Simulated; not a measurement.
GeI2 under changes of volume

One of the cells (33.433 Å³/atom); the others are scaled copies at fixed shape and fractional positions:

```
I Ge
1.0
     4.13000    0.00000    0.00000
    -2.06500    3.57668    0.00000
     0.00000    0.00000    6.79000
I Ge
2 1
Direct
  0.66667 0.33333 0.75000
  0.33333 0.66667 0.25000
  0.00000 0.00000 0.00000
```

| Property | Result |
| --- | --- |
| Program | unnamed code |
| Functional | PBE |
| Potentials or basis | built-in PAW |
| Cutoff | 420 eV (not typed: the program's choice for these potentials) |
| k mesh | 8 × 8 × 4 |
| Occupations | fermi-dirac, width 0.05 eV |
| Spin | no spin polarisation |

```tsv
volume (Å³/atom)	energy over the lowest point (meV/atom)	pressure (GPa)	gap on the mesh (eV)	largest force (eV/Å)
31.427	104.55	7.1	1.80	0.852
32.096	?	?	?	?
32.765	54.62	5.0	1.87	0.585
33.433	35.85	4.0	1.89	0.464
34.102	20.71	3.2	1.92	0.351
34.771	8.86	2.5	1.94	0.245
35.439	0.00	1.8	1.95	0.145
```

Task: What does the run at 32.096 Å³/atom give?

Result: Energy over the lowest point 77.38 meV/atom; pressure 6.0 GPa; gap on the mesh 1.84 eV; largest force 0.714 eV/Å.

Worked out: A Birch-Murnaghan fit of order 3 (a polynomial in V^(-2/3)) to the other rows has no minimum within the range. It gives 77.38 meV/atom at 32.096 Å³/atom, against the run's 77.38, and -dE/dV = 6.0 GPa, against 6.0. A parabola through the other rows of the gap, of slope 1.63 eV per unit of ln V there, gives 1.84 eV, against the run's 1.84.

Energies are extrapolated to zero smearing.

Caveats: spin-orbit coupling is left out, which moves the levels of the heavy elements; the cell's inner coordinates are idealised or old, which leaves forces on the atoms; this functional lacks dispersion, which binds the layers, so the pressure and a relaxed spacing across them are unreliable.

A mesh can miss the band edges.

Run times: 7 timed runs behind this (PBE single point; inputs of 3 atoms) took 2.5 to 3.6 s of wall time each (median 3 s), on 2 threads of Arm Neoverse V1. Launch command: `dft run input.yaml --threads 2 --pin off --max-ram 5120MiB --backend cpu --events-out ev --progress --plain --runs-dir out`. The hosts were shared, so the times are rough. The program was a development build.
